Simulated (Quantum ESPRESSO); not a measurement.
# ScS (Fm-3m) in Quantum ESPRESSO: reference runs

Aim: a first look at ScS with PBE, on the cell as given and on a disturbed one, then over a range of volumes.

All numbers are computed with Quantum ESPRESSO 7.5; they aren't measurements. Logs are shortened: lines on timing, memory, paths and dates and some standing lists are left out, and cuts for length are marked.

## 1. Starting point

The structure is cubic, space group Fm-3m (No. 225). The conventional cell has a = 5.166 Å, b = 5.166 Å, c = 5.166 Å, α = 90.00°, β = 90.00°, γ = 90.00°. Sc (site symmetry m-3m) is surrounded by 6 S at 2.58 Å. S (site symmetry m-3m) is surrounded by 6 Sc at 2.58 Å.

## 2. Single point, PBE

Contents of pw.in:

```
&CONTROL
  calculation = 'scf'
  prefix = 'pwscf'
  outdir = './tmp'
  pseudo_dir = './pseudo'
  tprnfor = .true.
  tstress = .true.
  disk_io = 'nowf'
/
&SYSTEM
  ibrav = 0
  nat = 2
  ntyp = 2
  ecutwfc = 60
  ecutrho = 440
  nbnd = 15
  occupations = 'smearing'
  smearing = 'fd'
  degauss = 0.00367493
/
&ELECTRONS
  conv_thr = 4d-10
  electron_maxstep = 120
  mixing_beta = 0.5
/
ATOMIC_SPECIES
Sc    44.9559 Sc_ONCV_PBE-1.0.oncvpsp.upf
S     32.0600 s_pbe_v1.4.uspp.F.UPF
CELL_PARAMETERS angstrom
   0.0000000000    2.5830000000    2.5830000000
   2.5830000000    0.0000000000    2.5830000000
   2.5830000000    2.5830000000    0.0000000000
ATOMIC_POSITIONS crystal
Sc     0.5000000000    0.5000000000    0.5000000000
S      0.0000000000    0.0000000000    0.0000000000
K_POINTS automatic
9 9 9 0 0 0
```

Potentials or basis: SSSP 1.3 efficiency PBE.

Run with:

```bash
OMP_NUM_THREADS=1 pw.x -in pw.in > pw.out
```

pw.out:

```text
This program is part of the open-source Quantum ESPRESSO suite
     for quantum simulation of materials; please cite
[... 6 lines left out ...]
     using ibrav=0 with symmetry is DISCOURAGED, use correct ibrav instead

     Subspace diagonalization in iterative solution of the eigenvalue problem:
     a serial algorithm will be used

     G-vector sticks info
     --------------------
     sticks:   dense  smooth     PW     G-vecs:    dense   smooth      PW
     Sum        1429     793    241                36085    14553    2445

     Using Slab Decomposition

     bravais-lattice index     =            0
     lattice parameter (alat)  =       6.9030  a.u.
     unit-cell volume          =     232.5947 (a.u.)^3
     number of atoms/cell      =            2
     number of atomic types    =            2
     number of electrons       =        17.00
     number of Kohn-Sham states=           15
     kinetic-energy cutoff     =      60.0000  Ry
     charge density cutoff     =     440.0000  Ry
     scf convergence threshold =      4.0E-10
     mixing beta               =       0.5000
     number of iterations used =            8  plain     mixing
     Exchange-correlation=  SLA  PW   PBX  PBC
                           (   1   4   3   4   0   0   0)

     celldm(1)=   6.903006  celldm(2)=   0.000000  celldm(3)=   0.000000
     celldm(4)=   0.000000  celldm(5)=   0.000000  celldm(6)=   0.000000

     crystal axes: (cart. coord. in units of alat)
               a(1) = (   0.000000   0.707107   0.707107 )
               a(2) = (   0.707107   0.000000   0.707107 )
               a(3) = (   0.707107   0.707107   0.000000 )

     reciprocal axes: (cart. coord. in units 2 pi/alat)
               b(1) = ( -0.707107  0.707107  0.707107 )
               b(2) = (  0.707107 -0.707107  0.707107 )
               b(3) = (  0.707107  0.707107 -0.707107 )

     PseudoPot. # 1 for Sc read from file:
     Sc_ONCV_PBE-1.0.oncvpsp.upf
     Pseudo is Norm-conserving, Zval = 11.0
     Generated using ONCVPSP code by D. R. Hamann
     Using radial grid of 1662 points,  6 beta functions with:
                l(1) =   0
                l(2) =   0
                l(3) =   1
                l(4) =   1
                l(5) =   2
                l(6) =   2

     PseudoPot. # 2 for S  read from file:
     s_pbe_v1.4.uspp.F.UPF
     Pseudo is Ultrasoft + core correction, Zval =  6.0
     Generated by new atomic code, or converted to UPF format
     Using radial grid of  907 points,  6 beta functions with:
                l(1) =   0
                l(2) =   0
                l(3) =   1
                l(4) =   1
                l(5) =   2
                l(6) =   2
     Q(r) pseudized with  8 coefficients,  rinner =    1.300   1.300   1.300
                                                       1.300   1.300

     atomic species   valence    mass     pseudopotential
     Sc               11.00    44.95590     Sc( 1.00)
     S                 6.00    32.06000     S ( 1.00)

     48 Sym. Ops., with inversion, found

   Cartesian axes

     site n.     atom                  positions (alat units)
         1        Sc     tau(   1) = (   0.7071068   0.7071068   0.7071068  )
         2        S      tau(   2) = (   0.0000000   0.0000000   0.0000000  )

     number of k points=    35  Fermi-Dirac smearing, width (Ry)=  0.0037
                       cart. coord. in units 2pi/alat
        k(    1) = (   0.0000000   0.0000000   0.0000000), wk =   0.0027435
        k(    2) = (   0.0785674   0.0785674  -0.0785674), wk =   0.0219479
        k(    3) = (   0.1571348   0.1571348  -0.1571348), wk =   0.0219479
        k(    4) = (   0.2357023   0.2357023  -0.2357023), wk =   0.0219479
        k(    5) = (   0.3142697   0.3142697  -0.3142697), wk =   0.0219479
        k(    6) = (   0.1571348   0.0000000   0.0000000), wk =   0.0164609
[... 27 lines left out ...]
        k(   34) = (  -0.0000000  -0.4714045   0.6285394), wk =   0.0658436
        k(   35) = (  -0.0785674  -0.3928371   0.7071068), wk =   0.0658436

     Dense  grid:    36085 G-vectors     FFT dimensions: (  48,  48,  48)

     Smooth grid:    14553 G-vectors     FFT dimensions: (  36,  36,  36)

     Initial potential from superposition of free atoms

     starting charge      16.9973, renormalised to      17.0000
     Starting wfcs are   14 randomized atomic wfcs +    1 random wfcs

     Self-consistent Calculation

     iteration #  1     ecut=    60.00 Ry     beta= 0.50
     Davidson diagonalization with overlap
     ethr =  1.00E-02,  avg # of iterations =  3.9

     Threshold (ethr) on eigenvalues was too large:
     Diagonalizing with lowered threshold

     Davidson diagonalization with overlap
     ethr =  2.55E-04,  avg # of iterations =  3.3

     total energy              =    -116.22547931 Ry
     estimated scf accuracy    <       0.04742417 Ry

     iteration #  2     ecut=    60.00 Ry     beta= 0.50
     Davidson diagonalization with overlap
     ethr =  2.79E-04,  avg # of iterations =  2.1

     total energy              =    -116.23826888 Ry
     estimated scf accuracy    <       0.00737526 Ry

     iteration #  3     ecut=    60.00 Ry     beta= 0.50
     Davidson diagonalization with overlap
     ethr =  4.34E-05,  avg # of iterations =  2.1

     total energy              =    -116.23971390 Ry
     estimated scf accuracy    <       0.00060673 Ry

     iteration #  4     ecut=    60.00 Ry     beta= 0.50
     Davidson diagonalization with overlap
     ethr =  3.57E-06,  avg # of iterations =  4.6

     total energy              =    -116.23974521 Ry
     estimated scf accuracy    <       0.00002863 Ry

     iteration #  5     ecut=    60.00 Ry     beta= 0.50
     Davidson diagonalization with overlap
     ethr =  1.68E-07,  avg # of iterations =  2.5

     total energy              =    -116.23975523 Ry
     estimated scf accuracy    <       0.00000044 Ry

     iteration #  6     ecut=    60.00 Ry     beta= 0.50
     Davidson diagonalization with overlap
     ethr =  2.58E-09,  avg # of iterations =  4.2

     total energy              =    -116.23975563 Ry
     estimated scf accuracy    <       0.00000014 Ry

     iteration #  7     ecut=    60.00 Ry     beta= 0.50
     Davidson diagonalization with overlap
     ethr =  8.16E-10,  avg # of iterations =  2.6

     total energy              =    -116.23975567 Ry
     estimated scf accuracy    <       0.00000001 Ry

     iteration #  8     ecut=    60.00 Ry     beta= 0.50
     Davidson diagonalization with overlap
     ethr =  6.79E-11,  avg # of iterations =  1.9

     End of self-consistent calculation

          k = 0.0000 0.0000 0.0000 (  1837 PWs)   bands (ev):

   -37.7214 -16.3165 -16.3165 -16.3165  -2.9803   9.6373   9.6373   9.6373
    12.3108  12.3108  12.3108  12.8138  12.8138  15.2992  21.3210

          k = 0.0786 0.0786-0.0786 (  1835 PWs)   bands (ev):

   -37.7193 -16.3402 -16.3186 -16.3186  -2.8418   8.8231   9.2286   9.2286
    12.5245  12.5245  12.5428  13.3765  13.3765  15.9469  21.0602

          k = 0.1571 0.1571-0.1571 (  1832 PWs)   bands (ev):

   -37.7142 -16.3993 -16.3238 -16.3238  -2.4655   7.3434   8.5194   8.5194
    12.8851  13.0277  13.0277  14.6162  14.6162  17.0503  20.4437

          k = 0.2357 0.2357-0.2357 (  1853 PWs)   bands (ev):

   -37.7084 -16.4653 -16.3298 -16.3298  -1.9771   6.0045   7.9477   7.9477
    13.4094  13.7167  13.7167  15.9585  15.9585  16.7216  20.2036

          k = 0.3143 0.3143-0.3143 (  1823 PWs)   bands (ev):

   -37.7045 -16.5077 -16.3336 -16.3336  -1.6056   5.1927   7.6428   7.6428
    14.2502  14.3054  14.3054  15.4728  17.0347  17.0347  18.9219

          k = 0.1571 0.0000 0.0000 (  1848 PWs)   bands (ev):

   -37.7187 -16.3387 -16.3237 -16.3237  -2.8018   8.4455   9.3008   9.3008
    12.0230  12.9067  12.9400  12.9400  13.6687  16.3128  21.1993
[... 41 lines left out ...]
          k = 0.3928 0.0786-0.0786 (  1828 PWs)   bands (ev):

   -37.7074 -16.4281 -16.3518 -16.3508  -2.1039   6.4116   8.2328   8.4735
    11.5025  13.5859  14.4727  14.6185  15.2715  18.8532  19.3796

          k = 0.4714 0.1571-0.1571 (  1823 PWs)   bands (ev):

   -37.7031 -16.4640 -16.3666 -16.3537  -1.7927   5.9889   7.4910   8.0574
    12.1474  14.3752  14.7451  14.9943  15.8740  18.0039  18.7613

          k =-0.1571-0.4714 0.4714 (  1828 PWs)   bands (ev):

   -37.7012 -16.4782 -16.3825 -16.3494  -1.6042   5.7447   7.1285   7.7632
    13.0709  14.4694  14.5320  15.6419  15.8603  17.4773  19.2149

          k =-0.0786-0.3928 0.3928 (  1824 PWs)   bands (ev):

   -37.7024 -16.4682 -16.3882 -16.3397  -1.6530   5.7959   7.2255   7.6758
    13.9721  13.9755  14.1995  14.9076  16.9188  17.1487  19.5761

          k = 0.0000-0.3143 0.3143 (  1845 PWs)   bands (ev):

   -37.7063 -16.4465 -16.3729 -16.3293  -1.9114   6.1660   7.6828   7.8086
    13.4347  13.7508  14.0099  14.6192  16.9907  17.1572  19.6939

          k = 0.4714 0.0000 0.0000 (  1832 PWs)   bands (ev):

   -37.7042 -16.4402 -16.3628 -16.3628  -2.0085   6.2387   8.5127   8.5127
    10.7995  13.4474  14.8139  14.8139  15.2661  17.5143  21.1612

          k = 0.5500 0.0786-0.0786 (  1819 PWs)   bands (ev):

   -37.7011 -16.4576 -16.3775 -16.3681  -1.8497   6.1734   7.9586   8.3062
    11.0756  13.8756  14.8879  14.8922  15.6816  16.7178  20.5836

          k =-0.0786-0.5500 0.5500 (  1824 PWs)   bands (ev):

   -37.6994 -16.4561 -16.4057 -16.3642  -1.6934   6.3013   7.0663   8.0055
    11.9135  14.6456  14.7775  14.8337  15.3504  17.3973  20.0251

          k =-0.0000-0.4714 0.4714 (  1798 PWs)   bands (ev):

   -37.6999 -16.4431 -16.4271 -16.3531  -1.6119   6.2149   6.7389   7.7693
    12.9962  14.3438  14.6118  14.8336  15.8941  17.9385  19.8849

          k = 0.6285 0.0000 0.0000 (  1800 PWs)   bands (ev):

   -37.6993 -16.4684 -16.3764 -16.3764  -1.8478   6.1916   8.3984   8.3984
    10.4587  13.6527  14.9413  14.9413  15.5351  16.0204  21.1745

          k = 0.0000-0.6285 0.6285 (  1808 PWs)   bands (ev):

   -37.6986 -16.4663 -16.3889 -16.3749  -1.7882   6.2712   7.8454   8.2651
    10.9225  13.9903  14.8736  14.9149  15.3068  16.4387  20.9587

          k = 0.3143 0.1571 0.0000 (  1833 PWs)   bands (ev):

   -37.7103 -16.4146 -16.3507 -16.3309  -2.2349   6.7327   8.2783   8.3498
    12.1665  13.5360  13.9441  14.2269  15.4520  18.2737  20.2138

          k = 0.3928 0.2357-0.0786 (  1827 PWs)   bands (ev):

   -37.7054 -16.4549 -16.3657 -16.3381  -1.8775   6.0688   7.6678   7.9189
    12.6740  14.0574  14.4879  14.7650  16.2251  18.0312  19.2422

          k =-0.2357-0.3928 0.5500 (  1818 PWs)   bands (ev):

   -37.7022 -16.4823 -16.3714 -16.3455  -1.6208   5.6379   7.3005   7.6870
    13.3817  14.2272  14.5911  15.4821  16.1706  17.4807  19.2389

          k = 0.4714 0.1571 0.0000 (  1832 PWs)   bands (ev):

   -37.7035 -16.4480 -16.3728 -16.3562  -1.8945   6.1765   7.9678   8.0409
    11.6793  13.8862  14.7649  14.7750  15.7786  17.8116  19.6610

          k =-0.1571-0.4714 0.6285 (  1829 PWs)   bands (ev):

   -37.7006 -16.4585 -16.3918 -16.3631  -1.6986   6.1312   7.2799   7.7807
    12.3642  14.4238  14.5623  14.9037  15.7492  18.0059  19.3804

          k =-0.0786-0.3928 0.5500 (  1815 PWs)   bands (ev):

   -37.6999 -16.4556 -16.4080 -16.3597  -1.6119   6.1324   6.9332   7.6390
    13.2548  13.8616  14.7446  15.1100  15.5446  18.3737  19.6645

          k = 0.0000-0.3143 0.4714 (  1827 PWs)   bands (ev):

   -37.7018 -16.4552 -16.3982 -16.3484  -1.6835   6.0128   7.2300   7.6538
    13.2368  14.1851  14.4575  14.6443  16.3147  18.2079  19.5563

          k =-0.0786-0.5500 0.7071 (  1825 PWs)   bands (ev):

   -37.6992 -16.4601 -16.3872 -16.3782  -1.7634   6.2773   7.7946   7.8708
    11.4099  14.0927  14.7224  14.9390  15.4413  16.9259  20.7653

          k =-0.0000-0.4714 0.6285 (  1815 PWs)   bands (ev):

   -37.6987 -16.4460 -16.4132 -16.3744  -1.6704   6.5089   6.9798   7.7078
    12.2505  14.3767  14.6250  14.9149  15.1018  18.0359  20.3881

          k =-0.0786-0.3928 0.7071 (  1816 PWs)   bands (ev):

   -37.6989 -16.4392 -16.4147 -16.3787  -1.6386   6.5057   7.0178   7.3677
    13.0555  13.7981  14.5991  14.9298  15.1912  19.2888  19.7935

     the Fermi energy is    12.6278 ev

!    total energy              =    -116.23975568 Ry
     estimated scf accuracy    <          6.8E-11 Ry
     smearing contrib. (-TS)   =      -0.00062381 Ry
     internal energy E=F+TS    =    -116.23913186 Ry

     The total energy is F=E-TS. E is the sum of the following terms:
     one-electron contribution =     -27.36503259 Ry
     hartree contribution      =      20.19117184 Ry
     xc contribution           =     -20.59576489 Ry
     ewald contribution        =     -88.46950622 Ry

     convergence has been achieved in   8 iterations

     Forces acting on atoms (cartesian axes, Ry/au):

     atom    1 type  1   force =    -0.00000000   -0.00000000   -0.00000000
     atom    2 type  2   force =     0.00000000    0.00000000    0.00000000

     Total force =     0.000000     Total SCF correction =     0.000000

     Computing stress (Cartesian axis) and pressure

          total   stress  (Ry/bohr**3)                   (kbar)     P=       32.55
   0.00022126   0.00000000   0.00000000           32.55        0.00        0.00
   0.00000000   0.00022126   0.00000000            0.00       32.55        0.00
   0.00000000   0.00000000   0.00022126            0.00        0.00       32.55

=------------------------------------------------------------------------------=
   JOB DONE.
=------------------------------------------------------------------------------=
```

Run time: 33 s. Hardware: 1 thread of Intel Xeon Platinum 8175M at 2.50GHz (Skylake/Cascade Lake), shared host; peak memory 0.19 GiB.

Results:

- Free energy: -1581.5224 eV
- Pressure: 3.3 GPa
- Band gap on the k mesh: none (metal or under the smearing width)

## 3. Single point, PBE (atoms moved at random, drawn with an rms of 0.05 Å)

pw.in: that of step 2 with these lines changed.

```diff
@@ -33,4 +33,4 @@
 ATOMIC_POSITIONS crystal
-Sc     0.5000000000    0.5000000000    0.5000000000
-S      0.0000000000    0.0000000000    0.0000000000
+Sc     0.4977800000    0.5023310000    0.5150290000
+S     -0.0024140000    0.0067770000   -0.0065100000
 K_POINTS automatic
```

Potentials or basis: SSSP 1.3 efficiency PBE.

Run with:

```bash
OMP_NUM_THREADS=1 pw.x -in pw.in > pw.out
```

Run time: 4.4 min. Hardware: 1 thread of Intel Xeon Platinum 8175M at 2.50GHz (Skylake/Cascade Lake), shared host; peak memory 0.33 GiB.

It converged, with:

| Property | Result |
| --- | --- |
| Free energy | -1581.5037 eV |
| Pressure | 3.5 GPa |
| Largest force | 0.520 eV/Å |
| Band gap on the k mesh | none (metal or under the smearing width) |

Forces in eV/Å, atoms in the order of the input:
```
Sc  -0.317 -0.405  0.078
S    0.317  0.405 -0.078
```

Stress tensor (GPa, compression positive):
```
 3.59 -0.07  0.02
-0.07  3.83  0.02
 0.02  0.02  3.22
```

Levels at points of the mesh, in eV from the Fermi level:
```
           k point  band 5  band 6  band 7  band 8  band 9  band 10  band 11  band 12
(0.00, 0.00, 0.00)  -15.60   -3.02   -3.01   -3.01   -0.31    -0.28    -0.26     0.22
```

## 4. Single point, PBE, 16.20 Å³/atom

pw.in: that of step 3 with these lines changed.

```diff
@@ -29,8 +29,8 @@
 CELL_PARAMETERS angstrom
-   0.0000000000    2.5830000000    2.5830000000
-   2.5830000000    0.0000000000    2.5830000000
-   2.5830000000    2.5830000000    0.0000000000
+   0.0000000000    2.5302709188    2.5302709188
+   2.5302709188    0.0000000000    2.5302709188
+   2.5302709188    2.5302709188    0.0000000000
 ATOMIC_POSITIONS crystal
-Sc     0.4977800000    0.5023310000    0.5150290000
-S     -0.0024140000    0.0067770000   -0.0065100000
+Sc     0.5000000000    0.5000000000    0.5000000000
+S      0.0000000000    0.0000000000    0.0000000000
 K_POINTS automatic
```

Run with:

```bash
OMP_NUM_THREADS=1 pw.x -in pw.in > pw.out
```

Run time: 39 s. Hardware: 1 thread of Intel Xeon Platinum 8175M at 2.50GHz (Skylake/Cascade Lake), shared host; peak memory 0.18 GiB.

It converged, with:

```
Free energy            : -1581.4317 eV
Pressure               : 11.2 GPa
Band gap on the k mesh : none (metal or under the smearing width)
```

## 5. Single point, PBE, 16.54 Å³/atom

pw.in: that of step 4 with these lines changed.

```diff
@@ -29,5 +29,5 @@
 CELL_PARAMETERS angstrom
-   0.0000000000    2.5302709188    2.5302709188
-   2.5302709188    0.0000000000    2.5302709188
-   2.5302709188    2.5302709188    0.0000000000
+   0.0000000000    2.5480903152    2.5480903152
+   2.5480903152    0.0000000000    2.5480903152
+   2.5480903152    2.5480903152    0.0000000000
 ATOMIC_POSITIONS crystal
```

Run with:

```bash
OMP_NUM_THREADS=1 pw.x -in pw.in > pw.out
```

Wall time 34 s (1 thread of Intel Xeon Platinum 8175M at 2.50GHz (Skylake/Cascade Lake), shared host); peak memory 0.18 GiB.

The run converged. Its results:

* Free energy: -1581.4735 eV
* Pressure: 8.3 GPa
* Band gap on the k mesh: none (metal or under the smearing width)

## 6. Single point, PBE, 16.89 Å³/atom

pw.in: that of step 5 with these lines changed.

```diff
@@ -29,5 +29,5 @@
 CELL_PARAMETERS angstrom
-   0.0000000000    2.5480903152    2.5480903152
-   2.5480903152    0.0000000000    2.5480903152
-   2.5480903152    2.5480903152    0.0000000000
+   0.0000000000    2.5656639072    2.5656639072
+   2.5656639072    0.0000000000    2.5656639072
+   2.5656639072    2.5656639072    0.0000000000
 ATOMIC_POSITIONS crystal
```

Potentials or basis: SSSP 1.3 efficiency PBE.

Run with:

```bash
OMP_NUM_THREADS=1 pw.x -in pw.in > pw.out
```

Run time: 35 s. Hardware: 1 thread of Intel Xeon Platinum 8175M at 2.50GHz (Skylake/Cascade Lake), shared host; peak memory 0.19 GiB.

The run converged. Its results:

```
Free energy            : -1581.5034 eV
Pressure               : 5.6 GPa
Band gap on the k mesh : none (metal or under the smearing width)
```

## 7. Single point, PBE, 17.23 Å³/atom

pw.in: that of step 6 with these lines changed.

```diff
@@ -29,5 +29,5 @@
 CELL_PARAMETERS angstrom
-   0.0000000000    2.5656639072    2.5656639072
-   2.5656639072    0.0000000000    2.5656639072
-   2.5656639072    2.5656639072    0.0000000000
+   0.0000000000    2.5830000000    2.5830000000
+   2.5830000000    0.0000000000    2.5830000000
+   2.5830000000    2.5830000000    0.0000000000
 ATOMIC_POSITIONS crystal
```

Run with:

```bash
OMP_NUM_THREADS=1 pw.x -in pw.in > pw.out
```

Run time: 35 s. Hardware: 1 thread of Intel Xeon Platinum 8175M at 2.50GHz (Skylake/Cascade Lake), shared host; peak memory 0.19 GiB.

The run converged. Its results:

* Free energy: -1581.5224 eV
* Pressure: 3.3 GPa
* Band gap on the k mesh: none (metal or under the smearing width)

## 8. Single point, PBE, 17.58 Å³/atom

pw.in: that of step 7 with these lines changed.

```diff
@@ -29,5 +29,5 @@
 CELL_PARAMETERS angstrom
-   0.0000000000    2.5830000000    2.5830000000
-   2.5830000000    0.0000000000    2.5830000000
-   2.5830000000    2.5830000000    0.0000000000
+   0.0000000000    2.6001064588    2.6001064588
+   2.6001064588    0.0000000000    2.6001064588
+   2.6001064588    2.6001064588    0.0000000000
 ATOMIC_POSITIONS crystal
```

Run with:

```bash
OMP_NUM_THREADS=1 pw.x -in pw.in > pw.out
```

Run time: 34 s. Hardware: 1 thread of Intel Xeon Platinum 8175M at 2.50GHz (Skylake/Cascade Lake), shared host; peak memory 0.19 GiB.

The run converged. Its results:

```
Free energy            : -1581.5317 eV
Pressure               : 1.1 GPa
Band gap on the k mesh : none (metal or under the smearing width)
```

## 9. Single point, PBE, 17.92 Å³/atom

pw.in: that of step 8 with these lines changed.

```diff
@@ -29,5 +29,5 @@
 CELL_PARAMETERS angstrom
-   0.0000000000    2.6001064588    2.6001064588
-   2.6001064588    0.0000000000    2.6001064588
-   2.6001064588    2.6001064588    0.0000000000
+   0.0000000000    2.6169907401    2.6169907401
+   2.6169907401    0.0000000000    2.6169907401
+   2.6169907401    2.6169907401    0.0000000000
 ATOMIC_POSITIONS crystal
```

Potentials or basis: SSSP 1.3 efficiency PBE.

Run with:

```bash
OMP_NUM_THREADS=1 pw.x -in pw.in > pw.out
```

It took 34 s on 1 thread of Intel Xeon Platinum 8175M at 2.50GHz (Skylake/Cascade Lake), shared host; peak memory 0.2 GiB.

Results (log left out):

```yaml
Free_energy: -1581.5322 eV
Pressure: -0.8 GPa
Band_gap_on_the_k_mesh: none (metal or under the smearing width)
```

[end of part 1 of 2]
